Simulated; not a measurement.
**A family in space group Fm-3m**

Theory: DFT, r2SCAN, all-electron LAPW, scalar-relativistic.

All cells have space group Fm-3m and are held fixed (conventional cell and sites). Prototypes and MP cells are computed structures that needn't be known or stable phases of these compounds. Gaps are the smallest over the k mesh and a high-symmetry path; Bader charges come from PAW runs of the same cells. Open d or f shells run without spin or U come out metallic where the real compound may not be. Semilocal functionals give too small gaps and can close them; gaps under 0.4 eV may also close off the mesh.

Spin–orbit coupling is left out, though it moves levels of the heavy atoms by tenths of an eV or more.

CdTe: a = 6.13 Å, b = 6.13 Å, c = 6.13 Å; Cd 4a (0.000 0.000 0.000), Te 4b (0.500 0.000 0.000); 10×10×10 mesh, smearing 0.03 eV, MP-relaxed cell mp-2388
InTe: a = 6.24 Å, b = 6.24 Å, c = 6.24 Å; In 4a (0.000 0.000 0.000), Te 4b (0.500 0.000 0.000); 9×9×9 mesh, smearing 0.08 eV, MP-relaxed cell mp-2597
LaTe: a = 6.49 Å, b = 6.49 Å, c = 6.49 Å; La 4a (0.000 0.000 0.000), Te 4b (0.500 0.000 0.000); 9×9×9 mesh, smearing 0.05 eV, MP-relaxed cell mp-1560
BiTe: a = 6.51 Å, b = 6.51 Å, c = 6.51 Å; Bi 4a (0.000 0.000 0.000), Te 4b (0.500 0.000 0.000); 10×10×10 mesh, smearing 0.05 eV, MP-relaxed cell mp-567362
LuTe: a = 6.01 Å, b = 6.01 Å, c = 6.01 Å; Lu 4a (0.000 0.000 0.000), Te 4b (0.500 0.000 0.000); 12×12×12 mesh, smearing 0.08 eV, MP-relaxed cell mp-1254

```csv
compound,P (GPa),gap (eV),Bader charges (e)
CdTe,-1.2,none,"Cd +0.69, Te -0.69"
InTe,0.0,none,"In +0.68, Te -0.68"
LaTe,0.0,none,"La +1.51, Te -1.51"
LuTe,0.2,none,"Lu +1.59, Te -1.59"
```

Question: Predict the row of BiTe (its pressure aside) (no spin polarisation).

Answer: Gap (eV): none, Bader charges (e): Bi +0.46, Te -0.46.

Run times: 10 timed runs behind this (inputs of 2 atoms) took 23 to 51 s of wall time each (median 26 s), on one thread of Arm Neoverse V1 (where recorded). Launch command of the longest: `dft run input.yaml --threads 1 --pin off --max-ram 2048MiB --backend cpu --events-out ev --progress --plain --runs-dir out`. Some hosts were shared, and the program was a development build.
